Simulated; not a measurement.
Input and command of a calculation (plane waves; scalar-relativistic PAW potentials unless the input names others):

```yaml
crystal:
  lattice:
    - [4.2701104512, 0.0, 0.0]
    - [-2.1350552256, 3.6980241277, 0.0]
    - [0.0, 0.0, 4.973424248]
  atoms:
    - { symbol: Sr, position: [0.3333333333, 0.6666666667, 0.0021664045] }
    - { symbol: Al, position: [0.0, 0.0, 0.4582868209] }
    - { symbol: Ge, position: [0.6666666667, 0.3333333333, 0.5620514217] }
    - { symbol: H, position: [0.0, 0.0, 0.1066933529] }
basis:
  ecutwfc: 420
kpoints:
  mp_grid: { grid: [6, 6, 6] }
hamiltonian:
  xc: pbe
scf:
  occupations: { method: gaussian, width: 0.02 }
  NELM: 60
  max_iter: 75
output:
  forces: true
  eigenvalues: true
  stress: true
```

```bash
dft run input.yaml --threads 4 --pin off --max-ram 9216MiB --backend cpu --events-out ev --progress --plain --runs-dir out
```

Task: What will the program do with this input?

Result: The program refuses it, because of a keyword of another program (scf.NELM: not typed → 60). Without that key it is accepted.

Abridged log:
```
Error: YAML parse error: error: line 19 column 3: unknown field `NELM`, expected one of max_iter, algorithm, n_extra_bands, self_checks, convergence, lower_state_search, omitted_lower_state_checks, lower_solution_reach, mixing, occupations, eigensolver, initial_density, exx
  --> <input>:19:3
   |
17 | scf:
18 |   occupations: { method: gaussian, width: 0.02 }
19 |   NELM: 60
   |   ^ unknown field `NELM`, expected one of max_iter, algorithm, n_extra_bands, self_checks, convergence, lower_state_search, omitted_lower_state_checks, lower_solution_reach, mixing, occupations, eigensolver, initial_density, exx
20 |   max_iter: 75
21 | output:
   |
```